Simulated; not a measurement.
Input file:

```yaml
crystal:
  lattice:
    - [5.6093997849, 0.0, 0.0]
    - [-2.8046998925, 4.8578827137, 0.0]
    - [0.0, 0.0, 13.7401672363]
  atoms:
    - { symbol: O, position: [0.0, 0.5, 1.0] }
    - { symbol: Ti, position: [0.3333333333, 0.6666666667, 0.0833333333] }
    - { symbol: Ti, position: [1.0, 1.0, 0.25] }
    - { symbol: Ti, position: [0.6666666667, 0.3333333333, 0.4166666667] }
    - { symbol: Pb, position: [0.0, 0.0, 0.0] }
    - { symbol: Pb, position: [0.6666666667, 0.3333333333, 0.1666666667] }
    - { symbol: Pb, position: [0.3333333333, 0.6666666667, 0.3333333333] }
    - { symbol: O, position: [0.5, 0.5, 0.0] }
    - { symbol: O, position: [0.8333333333, 0.1666666667, 0.3333333333] }
    - { symbol: O, position: [0.1666666667, 0.8333333333, 0.1666666667] }
    - { symbol: O, position: [0.5, 0.0, 0.0] }
    - { symbol: O, position: [0.1666666667, 0.3333333333, 0.1666666667] }
    - { symbol: O, position: [0.8333333333, 0.6666666667, 0.3333333333] }
    - { symbol: O, position: [0.6666666667, 0.8333333333, 0.1666666667] }
    - { symbol: O, position: [0.3333333333, 0.1666666667, 0.3333333333] }
    - { symbol: Ti, position: [0.3333333333, 0.6666666667, 0.9166666667] }
    - { symbol: Ti, position: [1.0, 1.0, 0.75] }
    - { symbol: Ti, position: [0.6666666667, 0.3333333333, 0.5833333333] }
    - { symbol: Pb, position: [0.6666666667, 0.3333333333, 0.8333333333] }
    - { symbol: Pb, position: [0.3333333333, 0.6666666667, 0.6666666667] }
    - { symbol: O, position: [0.8333333333, 0.1666666667, 0.6666666667] }
    - { symbol: O, position: [0.1666666667, 0.8333333333, 0.8333333333] }
    - { symbol: O, position: [0.1666666667, 0.3333333333, 0.8333333333] }
    - { symbol: O, position: [0.8333333333, 0.6666666667, 0.6666666667] }
    - { symbol: O, position: [0.0, 0.5, 0.5] }
    - { symbol: O, position: [0.6666666667, 0.8333333333, 0.8333333333] }
    - { symbol: O, position: [0.3333333333, 0.1666666667, 0.6666666667] }
    - { symbol: Pb, position: [0.0, 0.0, 0.5] }
    - { symbol: O, position: [0.5, 0.5, 0.5] }
    - { symbol: O, position: [0.5, 0.0, 0.5] }
basis:
  ecutwfc: 420
kpoints:
  mp_grid: { grid: [6, 6, 2] }
hamiltonian:
  xc: pbe
scf:
  occupations: { method: gaussian, width: 0.05 }
output:
  forces: true
  stress: true
  eigenvalues: true
  populations: true
  write_density: true
  write_potential: true
  elf: true
  volumetric_format: npy
relax:
  adjacent_minimum: "off"
  f_tol: 0.02
  max_steps: 60
  cell: { fix: [a, b, alpha, beta, gamma], stress_tol: 0.1 }
```

Run as
```bash
dft run input.yaml --threads 4 --pin off --max-ram 11264MiB --backend cpu --events-out ev --progress --plain --runs-dir out
```

Level of theory: DFT PBE, scalar-relativistic, plane waves, PAW.

Part of what the program printed, abridged:

```
Pseudopotentials: kind: paw
Pseudopotential: O, paw, valence charge 6, recommended cutoff 420 eV (normal)
Pseudopotential: Ti, paw, valence charge 12, recommended cutoff 420 eV (normal)
Pseudopotential: Pb, paw, valence charge 14, recommended cutoff 420 eV (normal)
Functional definition: PBE
Crystal: 30 atoms, lattice volume = 374.417 Å³
Basis set: ecut = 420 eV, 7305 PW (Γ), exchange–correlation on 80×80×192 points (8 copies of the dense FFT grid, shifted against one another)
Bands: 162, of which v1, the nominal top of the filled ones, is band 132 counted from 1 (131 counted from 0)
Symmetry: 24 space group operations
Space group: P63/mmc (ITA 194), of the structure as read, at distance tolerance 7.2e-5 Å
k-points: 14 of 72
Initial density: superposition of atomic densities (neutral atoms: chi_scale 0, normalization atom), corrected by the library's trained network
Initial wavefunctions: pseudopotential atomic-orbital guess
Functional: x = pbe(κ = 0.804, μ = 0.21951497), c = pbe(β = 0.06672455)
SCF iter   1: F=—  HF=-96669.889874 eV  |F-HF|=—  |Δ(HF+E_count)|=         —  Δρ=4.29e-3  dr2=6.53e-2  ethr=1.77e-3  ⟨swp⟩=6.0  Hψ=9489  notcnv=0  defer=8
SCF iter   2: F=—  HF=-96669.880309 eV  |F-HF|=—  |Δ(HF+E_count)|=   9.56e-3  Δρ=2.12e-3  dr2=1.89e-2  ethr=2.47e-5  ⟨swp⟩=1.1  Hψ=2625  notcnv=0  defer=86
SCF iter   3: F=—  HF=-96669.877579 eV  |F-HF|=—  |Δ(HF+E_count)|=   2.73e-3  Δρ=3.18e-4  dr2=8.10e-4  ethr=7.15e-6  ⟨swp⟩=2.0  Hψ=3705  notcnv=0  defer=86
SCF iter   4: F=—  HF=-96669.877454 eV  |F-HF|=—  |Δ(HF+E_count)|=   1.25e-4  Δρ=1.01e-4  dr2=4.82e-5  ethr=3.07e-7  ⟨swp⟩=2.0  Hψ=2667  notcnv=0  defer=86
SCF iter   5: F=—  HF=-96669.877269 eV  |F-HF|=—  |Δ(HF+E_count)|=   1.86e-4  Δρ=3.03e-5  dr2=3.39e-6  ethr=1.83e-8  ⟨swp⟩=2.0  Hψ=3556  notcnv=0  defer=149
SCF iter   6: F=—  HF=-96669.877268 eV  |F-HF|=—  |Δ(HF+E_count)|=   2.82e-7  Δρ=8.23e-6  dr2=2.68e-7  ethr=1.29e-9  ⟨swp⟩=2.0  Hψ=3462  notcnv=0  defer=178
SCF iter   7: F=-96669.877268 eV  HF=-96669.877268 eV  |F-HF|=3.96e-9  |Δ(HF+E_count)|=   4.18e-9  Δρ=2.22e-6  dr2=1.74e-8  ethr=3.79e-11  ⟨swp⟩=13.6  Hψ=17708  notcnv=0
SCF 1 converged in 7 iterations: F = -96669.877268 eV  dr2 = 1.74e-8
relax step   1: F+E_penalty+E_count = -96669.87726842 eV  Δ(F+E_penalty+E_count) = +0.000e0 eV  max|allowed force component| = 6.312e0 eV/Å  Δτ_max = 0.0000 Å  P = +3.335 GPa  Ω = 374.417 Å³  fix = [a, b, alpha, beta, gamma]  reactions: a -0.472, b -0.472 GPa (7 SCF iters, dr2 threshold 1.00e-7 eV, accepted)
Crystal: 30 atoms, lattice volume = 388.705 Å³
Basis set: ecut = 420 eV, 7655 PW (Γ), exchange–correlation on 80×80×192 points (8 copies of the dense FFT grid, shifted against one another)
Initial density: handed on by an earlier stage of this run
Initial wavefunctions: those handed on with the density
SCF iter   1: F=—  HF=-96672.816622 eV  |F-HF|=—  |Δ(HF+E_count)|=         —  Δρ=1.68e-2  dr2=1.06e0  ethr=3.93e-4  ⟨swp⟩=3.1  Hψ=11566  notcnv=0
SCF iter   2: F=—  HF=-96672.679656 eV  |F-HF|=—  |Δ(HF+E_count)|=   1.37e-1  Δρ=8.37e-3  dr2=2.76e-1  ethr=3.93e-4  ⟨swp⟩=3.6  Hψ=3066  notcnv=0
SCF iter   3: F=—  HF=-96672.641730 eV  |F-HF|=—  |Δ(HF+E_count)|=   3.79e-2  Δρ=1.03e-3  dr2=6.91e-3  ethr=1.05e-4  ⟨swp⟩=4.1  Hψ=3669  notcnv=0
SCF iter   4: F=—  HF=-96672.642119 eV  |F-HF|=—  |Δ(HF+E_count)|=   3.89e-4  Δρ=3.39e-4  dr2=5.19e-4  ethr=2.62e-6  ⟨swp⟩=2.0  Hψ=3084  notcnv=0
SCF iter   5: F=—  HF=-96672.642830 eV  |F-HF|=—  |Δ(HF+E_count)|=   7.11e-4  Δρ=9.64e-5  dr2=4.37e-5  ethr=1.97e-7  ⟨swp⟩=2.2  Hψ=3436  notcnv=0
SCF iter   6: F=—  HF=-96672.642847 eV  |F-HF|=—  |Δ(HF+E_count)|=   1.67e-5  Δρ=3.03e-5  dr2=3.04e-6  ethr=1.66e-8  ⟨swp⟩=2.0  Hψ=3104  notcnv=0
SCF iter   7: F=-96672.642848 eV  HF=-96672.642848 eV  |F-HF|=1.12e-7  |Δ(HF+E_count)|=   1.24e-6  Δρ=7.65e-6  dr2=2.05e-7  ethr=1.14e-9  ⟨swp⟩=14.4  Hψ=18938  notcnv=0
SCF 2 converged in 7 iterations: F = -96672.642848 eV  dr2 = 2.05e-7
relax step   2: F+E_penalty+E_count = -96672.64284847 eV  Δ(F+E_penalty+E_count) = -2.766e0 eV  max|allowed force component| = 1.853e0 eV/Å  Δτ_max = 0.1951 Å  P = -0.183 GPa  Ω = 388.705 Å³  energy of the carried Pulay correction = -5.014e-2 eV  fix = [a, b, alpha, beta, gamma]  reactions: a +1.632, b +1.632 GPa (7 SCF iters, dr2 threshold 3.00e-6 eV, accepted)
Crystal: 30 atoms, lattice volume = 381.234 Å³
Basis set: ecut = 420 eV, 7427 PW (Γ), exchange–correlation on 80×80×192 points (8 copies of the dense FFT grid, shifted against one another)
SCF iter   1: F=—  HF=-96673.009410 eV  |F-HF|=—  |Δ(HF+E_count)|=         —  Δρ=5.88e-3  dr2=1.26e-1  ethr=4.65e-5  ⟨swp⟩=3.9  Hψ=10437  notcnv=0
SCF iter   2: F=—  HF=-96672.990141 eV  |F-HF|=—  |Δ(HF+E_count)|=   1.93e-2  Δρ=2.80e-3  dr2=3.46e-2  ethr=4.65e-5  ⟨swp⟩=2.9  Hψ=3386  notcnv=0
SCF iter   3: F=—  HF=-96672.984131 eV  |F-HF|=—  |Δ(HF+E_count)|=   6.01e-3  Δρ=5.36e-4  dr2=1.90e-3  ethr=1.31e-5  ⟨swp⟩=2.9  Hψ=3385  notcnv=0
SCF iter   4: F=—  HF=-96672.984290 eV  |F-HF|=—  |Δ(HF+E_count)|=   1.58e-4  Δρ=1.55e-4  dr2=1.89e-4  ethr=7.19e-7  ⟨swp⟩=2.1  Hψ=3137  notcnv=0
SCF iter   5: F=—  HF=-96672.984303 eV  |F-HF|=—  |Δ(HF+E_count)|=   1.27e-5  Δρ=4.74e-5  dr2=7.85e-6  ethr=7.17e-8  ⟨swp⟩=2.0  Hψ=3101  notcnv=0
SCF iter   6: F=-96672.984304 eV  HF=-96672.984304 eV  |F-HF|=1.42e-7  |Δ(HF+E_count)|=   1.43e-6  Δρ=1.60e-5  dr2=7.74e-7  ethr=1.14e-9  ⟨swp⟩=16.6  Hψ=22500  notcnv=0
SCF 3 converged in 6 iterations: F = -96672.984304 eV  dr2 = 7.74e-7
relax step   3: F+E_penalty+E_count = -96672.98430398 eV  Δ(F+E_penalty+E_count) = -3.415e-1 eV  max|allowed force component| = 5.199e-1 eV/Å  Δτ_max = 0.0476 Å  P = +2.398 GPa  Ω = 381.234 Å³  energy of the carried Pulay correction = -2.416e-2 eV  fix = [a, b, alpha, beta, gamma]  reactions: a +3.266, b +3.266 GPa (6 SCF iters, dr2 threshold 3.00e-6 eV, accepted)
Crystal: 30 atoms, lattice volume = 380.719 Å³
Basis set: ecut = 420 eV, 7403 PW (Γ), exchange–correlation on 80×80×192 points (8 copies of the dense FFT grid, shifted against one another)
SCF iter   1: F=—  HF=-96673.177685 eV  |F-HF|=—  |Δ(HF+E_count)|=         —  Δρ=2.93e-3  dr2=2.38e-2  ethr=8.79e-6  ⟨swp⟩=4.1  Hψ=9879  notcnv=0
SCF iter   2: F=—  HF=-96673.176347 eV  |F-HF|=—  |Δ(HF+E_count)|=   1.34e-3  Δρ=1.63e-3  dr2=8.25e-3  ethr=8.79e-6  ⟨swp⟩=1.0  Hψ=2268  notcnv=0
SCF iter   3: F=—  HF=-96673.175977 eV  |F-HF|=—  |Δ(HF+E_count)|=   3.70e-4  Δρ=2.21e-4  dr2=4.26e-4  ethr=3.13e-6  ⟨swp⟩=2.0  Hψ=3080  notcnv=0
SCF iter   4: F=—  HF=-96673.176166 eV  |F-HF|=—  |Δ(HF+E_count)|=   1.89e-4  Δρ=9.28e-5  dr2=4.41e-5  ethr=1.61e-7  ⟨swp⟩=2.1  Hψ=3080  notcnv=0
   ...
Crystal: 30 atoms, lattice volume = 381.768 Å³
SCF iter   1: F=—  HF=-96673.528433 eV  |F-HF|=—  |Δ(HF+E_count)|=         —  Δρ=2.45e-4  dr2=2.10e-4  ethr=7.16e-8  ⟨swp⟩=2.8  Hψ=8706  notcnv=0
SCF iter   2: F=—  HF=-96673.528423 eV  |F-HF|=—  |Δ(HF+E_count)|=   1.01e-5  Δρ=1.05e-4  dr2=3.86e-5  ethr=7.16e-8  ⟨swp⟩=2.1  Hψ=2890  notcnv=0
SCF iter   3: F=—  HF=-96673.527970 eV  |F-HF|=—  |Δ(HF+E_count)|=   4.53e-4  Δρ=2.46e-5  dr2=2.33e-6  ethr=1.46e-8  ⟨swp⟩=2.1  Hψ=2901  notcnv=0
SCF iter   4: F=—  HF=-96673.528331 eV  |F-HF|=—  |Δ(HF+E_count)|=   3.61e-4  Δρ=4.99e-6  dr2=1.23e-7  ethr=8.84e-10  ⟨swp⟩=2.0  Hψ=3103  notcnv=0
SCF iter   5: F=—  HF=-96673.528331 eV  |F-HF|=—  |Δ(HF+E_count)|=   4.22e-8  Δρ=1.90e-6  dr2=1.16e-8  ethr=4.68e-11  ⟨swp⟩=2.0  Hψ=3148  notcnv=0
SCF iter   6: F=-96673.528331 eV  HF=-96673.528331 eV  |F-HF|=5.82e-11  |Δ(HF+E_count)|=   1.91e-9  Δρ=4.45e-7  dr2=8.49e-10  ethr=1.00e-12  ⟨swp⟩=16.1  Hψ=17018  notcnv=0
SCF 12 converged in 6 iterations: F = -96673.528331 eV  dr2 = 8.49e-10
relax step  12: F+E_penalty+E_count = -96673.52833103 eV  Δ(F+E_penalty+E_count) = +8.839e-4 eV  max|allowed force component| = 1.674e-3 eV/Å  Δτ_max = 0.0014 Å  P = +2.480 GPa  Ω = 381.768 Å³  energy of the carried Pulay correction = -1.146e-3 eV  fix = [a, b, alpha, beta, gamma]  reactions: a +3.717, b +3.717 GPa (6 SCF iters, accepted)
SCF iter   1: F=—  HF=-96673.529425 eV  |F-HF|=—  |Δ(HF+E_count)|=         —  Δρ=3.59e-5  dr2=1.30e-7  ethr=4.97e-8  ⟨swp⟩=3.9  Hψ=15266  notcnv=0
SCF iter   2: F=—  HF=-96673.529392 eV  |F-HF|=—  |Δ(HF+E_count)|=   3.26e-5  Δρ=1.83e-5  dr2=3.33e-8  ethr=4.91e-11  ⟨swp⟩=3.0  Hψ=4630  notcnv=0
SCF iter   3: F=-96673.529403 eV  HF=-96673.529403 eV  |F-HF|=8.22e-8  |Δ(HF+E_count)|=   1.09e-5  Δρ=1.69e-6  dr2=1.15e-9  ethr=1.26e-11  ⟨swp⟩=2.0  Hψ=3061  notcnv=0
SCF iter   4: F=-96673.529403 eV  HF=-96673.529403 eV  |F-HF|=5.82e-11  |Δ(HF+E_count)|=   8.28e-8  Δρ=1.85e-7  dr2=4.33e-11  ethr=1.00e-12  ⟨swp⟩=2.0  Hψ=2781  notcnv=0
SCF iter   5: F=-96673.529403 eV  HF=-96673.529403 eV  |F-HF|=4.37e-11  |Δ(HF+E_count)|=  2.91e-11  Δρ=7.11e-8  dr2=9.20e-12  ethr=1.00e-12  ⟨swp⟩=1.0  Hψ=2268  notcnv=0
SCF iter   6: F=-96673.529403 eV  HF=-96673.529403 eV  |F-HF|=0.00e0  |Δ(HF+E_count)|=  4.37e-11  Δρ=1.59e-8  dr2=5.44e-13  ethr=1.00e-12  ⟨swp⟩=1.0  Hψ=2268  notcnv=0
SCF iter   7: F=-96673.529403 eV  HF=-96673.529403 eV  |F-HF|=2.91e-11  |Δ(HF+E_count)|=  1.46e-11  Δρ=3.83e-9  dr2=5.34e-14  ethr=1.00e-12  ⟨swp⟩=4.7  Hψ=9038  notcnv=0
SCF 13 converged in 7 iterations: F = -96673.529403 eV  dr2 = 5.34e-14
SCF converged after 7 iterations
Free energy (F): -96673.529403 eV
Harris-Foulkes:  -96673.529403 eV  (|F-HF|=2.91e-11)
Internal energy: -96673.529403 eV  (E = F + TS)
E sigma→0 (E₀):  -96673.529403 eV
Fermi energy:    11.039314 eV
--- Per-component energies (eV) ---
  E_band       = -1086.012033
  E_kinetic    = 6506.995718
  E_local      = -16370.021358  (includes V_loc(G=0)·N_el)
  E_nonlocal   = 2980.193823
  E_hartree    = 6324.200510
  E_xc         = -3255.434477
  E_vxc        = -3242.890433  (∫ρ·V_xc dr)
  E_paw        = -71523.178374  (= ΣΔE_a)
  E_vpaw       = -3608.735060  (= ΣTr[D̂ρ^β])
  E_aug_tail   = 0.044254  (compensation charges beyond the density's cutoff)
  E_ewald      = -21336.329499
  E_smearing   =  0.000000  (= −TS)
--- Forces (eV/Å), atoms counted from 1 ---
  atom   1  O      0.00145432     0.00083965     0.00000000
  atom   2  Ti     0.00000000     0.00000000     0.00004721
  atom   3  Ti     0.00000000     0.00000000     0.00000000
  atom   4  Ti     0.00000000     0.00000000    -0.00004721
  atom   5  Pb     0.00000000     0.00000000     0.00000000
  atom   6  Pb     0.00000000     0.00000000    -0.00024892
  atom   7  Pb     0.00000000     0.00000000     0.00024892
  atom   8  O     -0.00145432     0.00083965     0.00000000
  atom   9  O     -0.00025601     0.00014781     0.00006182
  atom  10  O      0.00025601    -0.00014781    -0.00006182
  atom  11  O      0.00000000    -0.00167930     0.00000000
  atom  12  O      0.00000000     0.00029561    -0.00006182
  atom  13  O      0.00000000    -0.00029561     0.00006182
  atom  14  O     -0.00025601    -0.00014781    -0.00006182
  atom  15  O      0.00025601     0.00014781     0.00006182
  atom  16  Ti     0.00000000     0.00000000    -0.00004721
  atom  17  Ti     0.00000000     0.00000000     0.00000000
  atom  18  Ti     0.00000000     0.00000000     0.00004721
  atom  19  Pb     0.00000000     0.00000000     0.00024892
  atom  20  Pb     0.00000000     0.00000000    -0.00024892
  atom  21  O     -0.00025601     0.00014781    -0.00006182
  atom  22  O      0.00025601    -0.00014781     0.00006182
  atom  23  O      0.00000000     0.00029561     0.00006182
  atom  24  O      0.00000000    -0.00029561    -0.00006182
  atom  25  O     -0.00145432    -0.00083965     0.00000000
  atom  26  O     -0.00025601    -0.00014781     0.00006182
  atom  27  O      0.00025601     0.00014781    -0.00006182
  atom  28  Pb     0.00000000     0.00000000     0.00000000
  atom  29  O      0.00145432    -0.00083965     0.00000000
  atom  30  O      0.00000000     0.00167930     0.00000000
--- Stress (GPa, compression-positive) ---
        3.717785       0.000000       0.000000
        0.000000       3.717785       0.000000
        0.000000       0.000000       0.012268
  P = ⅓ Tr σ = 2.4826 GPa (24.826 kbar)
--- Band table (eV; the first three rows and the last of 14) ---
  k-point 0: bands = ["-46.7959", "-46.7959", "-46.4814", "-46.4814", "-46.4524", "-46.4523", "-23.0664", "-23.0648", "-23.0473", "-23.0473", "-23.0468", "-23.0468", "-22.8840", "-22.8809", "-22.8003", "-22.8003", "-22.7970", "-22.7970", "-22.7554", "-22.7554", "-22.7526", "-22.7526", "-22.6194", "-22.6176", "-7.7136", "-7.4293", "-7.3385", "-6.7951", "-6.7542", "-6.6487", "-6.6487", "-6.6385", "-6.6385", "-6.6090", "-6.6090", "-6.5824", "-6.5824", "-6.5389", "-6.5125", "-6.5125", "-6.4634", "-6.4634", "-5.4749", "-5.4749", "-5.4601", "-5.4601", "-5.4540", "-5.4493", "-5.4370", "-5.4370", "-5.4259", "-5.4259", "-5.4085", "-5.4085", "-5.3852", "-5.3852", "-5.3497", "-5.3497", "-5.3433", "-5.3 ...
  k-point 1: bands = ["-46.7959", "-46.7959", "-46.4814", "-46.4814", "-46.4524", "-46.4524", "-23.0656", "-23.0656", "-23.0471", "-23.0471", "-23.0471", "-23.0471", "-22.8825", "-22.8825", "-22.7987", "-22.7987", "-22.7987", "-22.7987", "-22.7540", "-22.7540", "-22.7540", "-22.7540", "-22.6185", "-22.6185", "-7.6267", "-7.6267", "-7.0636", "-7.0636", "-6.6443", "-6.6443", "-6.6443", "-6.6443", "-6.5977", "-6.5977", "-6.5977", "-6.5977", "-6.5948", "-6.5948", "-6.4854", "-6.4854", "-6.4854", "-6.4854", "-5.4676", "-5.4676", "-5.4676", "-5.4676", "-5.4512", "-5.4512", "-5.4339", "-5.4339", "-5.4339", "-5.4339", "-5.3922", "-5.3922", "-5.3922", "-5.3922", "-5.3434", "-5.3434", "-5.3434", "-5.3 ...
  k-point 2: bands = ["-46.7959", "-46.7959", "-46.4814", "-46.4814", "-46.4524", "-46.4524", "-23.0665", "-23.0652", "-23.0477", "-23.0475", "-23.0470", "-23.0467", "-22.8831", "-22.8815", "-22.8003", "-22.7996", "-22.7978", "-22.7969", "-22.7554", "-22.7548", "-22.7533", "-22.7525", "-22.6189", "-22.6179", "-7.6390", "-7.3918", "-7.2905", "-6.8652", "-6.7793", "-6.6637", "-6.6338", "-6.6268", "-6.6229", "-6.5995", "-6.5952", "-6.5720", "-6.5500", "-6.5465", "-6.5065", "-6.4929", "-6.4223", "-6.4080", "-5.4805", "-5.4768", "-5.4660", "-5.4643", "-5.4630", "-5.4596", "-5.4568", "-5.4520", "-5.4435", "-5.4370", "-5.4162", "-5.4148", "-5.3946", "-5.3902", "-5.3640", "-5.3554", "-5.3541", "-5.3 ...
  k-point 13: bands = ["-46.7959", "-46.7959", "-46.4814", "-46.4814", "-46.4524", "-46.4524", "-23.0668", "-23.0668", "-23.0482", "-23.0482", "-23.0472", "-23.0472", "-22.8815", "-22.8815", "-22.7989", "-22.7989", "-22.7985", "-22.7985", "-22.7540", "-22.7540", "-22.7538", "-22.7538", "-22.6181", "-22.6181", "-7.2336", "-7.2336", "-7.1136", "-7.1136", "-6.7619", "-6.7619", "-6.6627", "-6.6627", "-6.5813", "-6.5813", "-6.5162", "-6.5162", "-6.4374", "-6.4374", "-6.4310", "-6.4310", "-6.3574", "-6.3574", "-5.5232", "-5.5232", "-5.4938", "-5.4938", "-5.4889", "-5.4889", "-5.4715", "-5.4715", "-5.4415", "-5.4415", "-5.4412", "-5.4412", "-5.4390", "-5.4390", "-5.4112", "-5.4112", "-5.4110", "-5. ...
--- Relaxed structure (11 steps of the walk, 10 accepted, 2 SCFs on fresh bases) ---
  F+E_penalty+E_count = -96673.52940319 eV   max|allowed force component| = 1.679e-3 eV/Å   (the final SCF, on the basis selected at the relaxed cell)
  cell:  # Å, volume = 381.7678 Å³
    - [5.60939978, 0.0, -1.03198023e-115]
    - [-2.80469989, 4.85788271, -1.05105966e-115]
    - [-2.52782500e-115, -4.43228611e-115, 14.00992854]
  atoms:
    - { symbol: O, position: [0.02122931, 0.51061465, 1.00000000] }
    - { symbol: Ti, position: [0.33333333, 0.66666666, 0.10130001] }
    - { symbol: Ti, position: [1.0, 1.0, 0.25000000] }
    - { symbol: Ti, position: [0.66666666, 0.33333333, 0.39869998] }
    - { symbol: Pb, position: [0.0, 0.0, 0.0] }
    - { symbol: Pb, position: [0.66666666, 0.33333333, 0.13317672] }
    - { symbol: Pb, position: [0.33333333, 0.66666666, 0.36682327] }
    - { symbol: O, position: [0.48938534, 0.51061465, 0.0] }
    - { symbol: O, position: [0.83633985, 0.16366014, 0.33305272] }
    - { symbol: O, position: [0.16366014, 0.83633985, 0.16694727] }
    - { symbol: O, position: [0.48938534, -0.02122931, 0.0] }
    - { symbol: O, position: [0.16366014, 0.32732029, 0.16694727] }
    - { symbol: O, position: [0.83633985, 0.67267970, 0.33305272] }
    - { symbol: O, position: [0.67267970, 0.83633985, 0.16694727] }
    - { symbol: O, position: [0.32732029, 0.16366014, 0.33305272] }
    - { symbol: Ti, position: [0.33333333, 0.66666666, 0.89869998] }
    - { symbol: Ti, position: [1.0, 1.0, 0.75000000] }
    - { symbol: Ti, position: [0.66666666, 0.33333333, 0.60130001] }
    - { symbol: Pb, position: [0.66666666, 0.33333333, 0.86682327] }
    - { symbol: Pb, position: [0.33333333, 0.66666666, 0.63317672] }
    - { symbol: O, position: [0.83633985, 0.16366014, 0.66694727] }
    - { symbol: O, position: [0.16366014, 0.83633985, 0.83305272] }
    - { symbol: O, position: [0.16366014, 0.32732029, 0.83305272] }
    - { symbol: O, position: [0.83633985, 0.67267970, 0.66694727] }
    - { symbol: O, position: [-0.02122931, 0.48938534, 0.50000000] }
    - { symbol: O, position: [0.67267970, 0.83633985, 0.83305272] }
    - { symbol: O, position: [0.32732029, 0.16366014, 0.66694727] }
    - { symbol: Pb, position: [0.0, 0.0, 0.50000000] }
    - { symbol: O, position: [0.51061465, 0.48938534, 0.50000000] }
    - { symbol: O, position: [0.51061465, 0.02122931, 0.50000000] }
--- Löwdin populations: 30 sites ---
  site symbol q [e]
     0      O      6.7548
     1     Ti     10.7295
     2     Ti     10.6658
     3     Ti     10.7295
     4     Pb     13.0201
     5     Pb     13.0245
     6     Pb     13.0245
     7      O      6.7548
     8      O      6.6770
     9      O      6.6770
    10      O      6.7548
    11      O      6.6770
    12      O      6.6770
    13      O      6.6770
    14      O      6.6770
    15     Ti     10.7295
    16     Ti     10.6658
    17     Ti     10.7295
    18     Pb     13.0245
    19     Pb     13.0245
    20      O      6.6770
    21      O      6.6770
    22      O      6.6770
    23      O      6.6770
    24      O      6.7548
    25      O      6.6770
    26      O      6.6770
    27     Pb     13.0201
    28      O      6.7548
    29      O      6.7548
  spilling = 0.003633 (of n_electrons = 264.000000)
```

The relaxation met its thresholds.

The run took 4.6 min on 4 threads of Intel(R) Xeon(R) Platinum 8259CL CPU @ 2.50GHz (Skylake/Cascade Lake) (shared host), peak memory 2 GiB.

Spin–orbit coupling is left out, which can shift energies with elements as heavy as these.